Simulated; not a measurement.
A crystal relaxed with r2SCAN in a PAW code has space group I-42m (No. 121) and a = 8.707 Å, c = 7.420 Å.

| atom | site | x | y | z |
| --- | --- | --- | --- | --- |
| K | 4c | 0.0000 | 0.5000 | 0.0000 |
| Xx | 2a | 0.0000 | 0.0000 | 0.0000 |
| Hg | 2b | 0.0000 | 0.0000 | 0.5000 |
| Te | 8i | 0.1749 | 0.8251 | 0.7625 |

The r2SCAN gap is indirect, 0.77 eV (Γ–X (0.44 of the way from Γ) to M), below the direct gap of 1.03 eV at M. The HSE06 gap is indirect, 1.18 eV (Γ–X (0.44 of the way from Γ) to M), below the direct gap of 1.47 eV at M. Meshes: r2SCAN 4×4×4, HSE06 4×4×4.

Question: Which element is Xx?
A. Si
B. Sn
C. C
D. Zr

Answer: B. Xx is Sn: K2SnHgTe4 (I-42m) from a database structure. K is surrounded by 8 Te at 3.67–3.76 Å and 2 K at 3.71 Å; Sn is surrounded by 4 Te at 2.78 Å; Hg is surrounded by 4 Te at 2.90 Å; Te is surrounded by 1 Sn at 2.78 Å and 1 Hg at 2.90 Å and 4 K at 3.67–3.76 Å.

Calculated for a static, non-magnetic cell.

Spin-orbit coupling is left out; in compounds of Pb, Bi, Tl or Hg it can lower a gap by up to about 1 eV, split its edges or invert the bands.

Where an edge lies off the special points, it is a point of the mesh or the k point where a search put PBE's edge or least direct gap, reused for the other functionals, whose own edges may lie a little apart.

Time and hardware: 6 timed runs behind this (inputs of 8 atoms) took 16 s to 5.7 min of wall time each (median 39 s), on 4 threads of Arm Neoverse V2. For example: r2SCAN single point, 16 s; PBE relaxation, 16 s; PBE band structure, 23 s; r2SCAN relaxation, 54 s; HSE06 single point, 5.4 min. This isn't a like-for-like benchmark. The hosts were shared with other jobs. The program was a development build.
